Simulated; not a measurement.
## VH2 under changes of volume

One of the cells (6.492 Å³/atom); the others are scaled copies at fixed shape and fractional positions:

```
V H
1.0
     0.00000    2.13550    2.13550
     2.13550    0.00000    2.13550
     2.13550    2.13550    0.00000
V H
1 2
Direct
  0.00000 0.00000 0.00000
  0.75000 0.75000 0.75000
  0.25000 0.25000 0.25000
```

- Program: an electronic-structure code
- Functional: PBE
- Potentials or basis: built-in PAW
- Cutoff: 420 eV (not typed: the program's choice for these potentials)
- k mesh: 11 × 11 × 11
- Occupations: fermi-dirac, width 0.05 eV
- Spin: collinear spin, ferromagnetic start
- Starting moments: [2.0, 0.0, 0.0] μB

```csv
volume (Å³/atom),energy over the lowest point (meV/atom),pressure (GPa)
6.103,1.15,3.4
6.233,0.00,-0.4
6.363,1.81,-3.8
6.492,6.22,-6.9
6.622,13.02,-9.7
6.752,?,?
6.882,32.85,-14.4
```

Task: What does the run at 6.752 Å³/atom give?

Result: Energy over the lowest point 21.96 meV/atom; pressure -12.2 GPa.

Worked out: A Birch-Murnaghan fit of order 3 (a polynomial in V^(-2/3)) to the other rows has its minimum at 6.22 Å³/atom with B0 = V·E''(V) = 176 GPa and B' = 4.1. It gives 21.98 meV/atom at 6.752 Å³/atom, against the run's 21.96, and -dE/dV = -12.3 GPa, against -12.2.

Energies are extrapolated to zero smearing.

Caveats: the starting moments weren't kept.

Run times: 7 timed runs behind this (PBE single point; inputs of 3 atoms) took 1.4 to 1.8 s of wall time each (median 1.5 s), on 2 threads of Arm Neoverse V2. Launch command: `dft run input.yaml --threads 2 --pin off --max-ram 5120MiB --backend cpu --events-out ev --progress --plain --runs-dir out`. The hosts were shared, so the times are rough. The program was a development build.
